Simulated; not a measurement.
**NbAs₂: dependence on the functional**

Method: plane-wave DFT with PAW. The atoms stay where they are, in a cell that isn't relaxed at these levels; pressure is positive in compression.

```
Nb As
1.0
     4.67850   -1.69115    0.00000
     4.67850    1.69115    0.00000
    -3.83223    0.00000    6.78449
Nb As
2 4
Direct
  0.84440 0.84440 0.30440
  0.15560 0.15560 0.69560
  0.07290 0.20690 0.02570
  0.79310 0.92710 0.97430
  0.60680 0.58280 0.39280
  0.41720 0.39320 0.60720
```

* occupation rule: Gaussian smearing, 0.1 eV
* spin treatment: unpolarised

```
functional mesh cutoff (eV) gap on mesh (eV) P (GPa) largest force (eV/Å)
    r2SCAN  12×12×6          500             metal      3.4                 1.097
       LDA  12×12×6          420             metal     -3.0                 0.988
```

(1) What do the runs give for PBE, PBEsol?

Results:

(1) They give:

```json
{"functional": "PBE", "mesh": "12×12×6", "cutoff (eV)": "420", "gap on mesh (eV)": "metal", "P (GPa)": "4.8", "largest force (eV/Å)": "1.049"}
{"functional": "PBEsol", "mesh": "12×12×6", "cutoff (eV)": "420", "gap on mesh (eV)": "metal", "P (GPa)": "-0.3", "largest force (eV/Å)": "1.017"}
```

Wall times with 6 atoms in the input: LDA single point, 35 s; PBE single point, 42 s; PBEsol single point, 49 s; r2SCAN single point, 99 s. They ran on one thread of AMD EPYC 9R45 (Zen 5). This isn't a like-for-like benchmark. The hosts were shared, and the program was a development build.
